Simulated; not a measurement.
## How far is PAW off for TaP?

```yaml
crystal:
  lattice:
    - [-1.64835, 1.64835, 5.69500]
    - [1.64835, -1.64835, 5.69500]
    - [1.64835, 1.64835, -5.69500]
  atoms:
    - { symbol: Ta, position: [0.00000, 0.00000, 0.00000] }
    - { symbol: Ta, position: [0.75000, 0.25000, 0.50000] }
    - { symbol: P, position: [0.50000, 0.50000, 0.00000] }
    - { symbol: P, position: [0.25000, 0.75000, 0.50000] }
```

Atom numbers follow the list: Ta1, Ta2, P3, P4.

The geometry is COD entry 9008974, unchecked; take it as a test cell. The listed cell was then made from it by scaling, straining or moving an atom.

No spin–orbit coupling, which matters for the heavy atoms here.

All numbers are computed: DFT, PBEsol, PAW with the program's default frozen-core files, scalar-relativistic; DFT, PBEsol, all-electron LAPW, scalar-relativistic.

For PAW: a Γ-centred 17×17×17 k mesh, Fermi–Dirac smearing of 0.05 eV, cutoff 420 eV, no spin polarisation; the PAW files were made with PBE, and the program remakes their frozen cores for this functional. LAPW targets a basis error of 1 meV/atom. The runs share mesh, smearing and spin set-up. Plane-wave (PAW) pressures include the program's estimate of the Pulay term.

Stress and pressure are positive in compression.

The change that made this cell: equal xx and yy strain of -1 %.

```
       quantity     PAW    LAPW
 pressure (GPa)   18.91   18.48
stress xx (GPa)   36.25   35.63
stress zz (GPa)  -15.77  -15.83
```

PAW's pressure differs from the LAPW value by +0.43 GPa.

Of two timed runs behind this (inputs of 4 atoms), the shorter needed 67 s of wall time and the longer 11 min, on one thread of Arm Neoverse V1. Launch command: `dft run input.yaml --threads 1 --pin off --max-ram 4096MiB --backend cpu --events-out ev --progress --plain --runs-dir out`. The hosts were shared, so the times are rough. The program was a development build.
